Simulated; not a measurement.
**Calculated ¹¹⁹Sn Mössbauer parameters for Mg2SnO4**

Cell: a computed structure from the Materials Project (it need not be an observed phase), atoms as given.

Space group Imma (No. 74); a = 6.0441, b = 6.2228, c = 8.6045 Å.

```
site  Wyckoff  site symmetry       x       y       z
 Mg1       4e            mm2  0.5000  0.7500  0.3618
 Mg3       4c          .2/m.  0.7500  0.2500  0.2500
  Sn       4b          2/m..  0.5000  0.0000  0.0000
  O7       8i            .m.  0.7663  0.2500  0.4966
  O8       8h            m..  0.0000  0.4816  0.2641
```

One atom of each set is listed; the run and its k-mesh use a cell of 14 atoms with edges of 6.11, 6.11, 6.11 Å.

Computed with an electronic-structure code: DFT, r2SCAN, plane waves and PAW, scalar-relativistic, 500 eV cutoff, Γ-centred 6×6×6 k-points, Fermi–Dirac smearing 0.02 eV.

Isomer shifts (against SnO₂) follow from the electron density at the nucleus, δ = α(ρ − ρ₀), with α = 0.093 mm s⁻¹ a₀³ and ρ₀ = 183072.84 a₀⁻³ from a line fitted to 8 measured compounds at this level of theory (rms miss 0.14 mm/s). ΔE_Q = ½eQV_zz(1 + η²/3)^½ with Q = -0.132 b for the 23.9 keV state.

Q: What would the ¹¹⁹Sn spectrum's parameters be?

A: 

| site | atoms | first shell | ρ − ρ₀ (a₀⁻³) | δ (mm/s) | ΔE_Q (mm/s) | η |
| --- | --- | --- | --- | --- | --- | --- |
| Sn | 2 | 6 O at 2.03–2.10 Å | 1.9 | 0.18 | 0.95 | 0.50 |

The shift of Sn is typical of Sn(IV) in an ionic setting.

Without spin–orbit coupling (the program notes it for Sn) the gradients can shift by some per cent, and by up to a factor of two, as the program warns. With these PAW files V_zz is typically within 2 to 3 % of all-electron values, but misses above 10 % occur on Sn.

Hardware: 1 thread of Intel Xeon 6975P-C (Granite Rapids) (x86_64; 48 cores open to the job, memory cap 2.5 GiB, no GPU), a shared host with a load of 0.4 a core. Wall time 38 s, CPU time 38 s, peak memory 1.1 GiB.
